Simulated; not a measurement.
Crystal: Co3Sn2S2.

```
Sn Co S
1.0
     2.67869    1.54655    4.37580
    -2.67869    1.54655    4.37580
     0.00000   -3.09309    4.37580
Sn Co S
2 3 2
Direct
  0.00000 0.00000 0.00000
  0.50000 0.50000 0.50000
  0.00000 0.50000 0.00000
  0.50000 0.00000 0.00000
  0.00000 0.00000 0.50000
  0.71700 0.71700 0.71700
  0.28300 0.28300 0.28300
```

Base run:

* Program: an electronic-structure code
* Functional: PBEsol
* Potentials or basis: built-in PAW
* Cutoff: 420 eV (not typed: the program's choice for these potentials)
* k mesh: 6 × 6 × 6
* Occupations: fermi-dirac, width 0.05 eV
* Spin: collinear spin, ferromagnetic start
* Starting moments: [0.0, 0.0, 2.0, 2.0, 2.0, 0.0, 0.0] μB
* Hubbard terms: Co d U = 6 eV

Its results: band gap on the k mesh none (metal or under the smearing width); pressure 8.1 GPa; net moment 3.08 μB per cell; site moments Sn -0.04, -0.16; Co +1.30; S -0.13 μB; largest force 1.290 eV/Å.

Question: The run is repeated on the same cell with these changes: hubbard terms from Co d U = 6 eV to Co d U = 5 eV. What comes out?

Answer: Band gap on the k mesh none (metal or under the smearing width); pressure 5.5 GPa; net moment 3.02 μB per cell; site moments Sn -0.03, -0.14; Co +1.22; S -0.10 μB; largest force 0.864 eV/Å.

Caveats: the magnetic or orbital state may not be the lowest; the PAW data sets come from PBE, with cores solved anew for the run's functional, which leaves a small shift of forces and pressure; the density of states is complete only up to the lowest level of the last band computed; forces of over 1 eV/Å show positions far from the minimum, so gaps and moduli don't describe the material at rest (some runs).

Cost: of two timed runs behind this (inputs of 7 atoms), the shorter took 97 s of wall time and the longer 2.7 min, on 4 threads of Arm Neoverse V1. Launch command: `dft run input.yaml --threads 4 --pin off --max-ram 11264MiB --backend cpu --events-out ev --progress --plain --runs-dir out`. The hosts were shared, and the program was a development build.
